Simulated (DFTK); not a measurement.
HfS2:

```
Hf S
1.0
     3.63966    0.00000    0.00000
    -1.81983    3.15204    0.00000
     0.00000    0.00000    6.05556
Hf S
1 2
Cartesian
  0.0000 0.0000 0.0000
  0.0000 2.1014 1.4294
  1.8198 1.0507 4.6262
```

The cell is a database's computed one.

Base run:

```yaml
Program: DFTK 0.8.2
Functional: WC
Potentials_or_basis: SG15 1.2 (PBE)
Cutoff: 1225 eV
k_mesh: 7 × 7 × 4
Occupations: fermi-dirac, width 0.05 eV
Spin: no spin polarisation
```

Its results: band gap on the k mesh 1.15 eV, indirect (least direct gap 1.84 eV); pressure -0.8 GPa; largest force 0.058 eV/Å.

Question: The run is repeated on the same cell with these changes: functional from WC to PBE. What comes out?

Answer: Band gap on the k mesh 1.21 eV, indirect (least direct gap 1.90 eV); pressure 2.0 GPa; largest force 0.234 eV/Å.

PBE binds less tightly than WC, so the same cell stands under more pressure.

Caveats: spin-orbit coupling is left out, which moves the levels of the heavy elements; an odd mesh through Γ misses points on the zone boundary, where band edges often lie; this functional lacks dispersion, which binds the layers, so the pressure and a relaxed spacing across them are unreliable; the potentials were made for another functional, which shifts forces and pressure (some runs).

Wall times with 3 atoms in the input: WC single point, 7.8 min; PBE single point, 7.9 min. They ran on one thread of Intel Xeon Platinum 8259CL (Skylake/Cascade Lake). Launch command: `julia --threads=1 run.jl`. This isn't a like-for-like benchmark. The hosts were shared with other jobs.
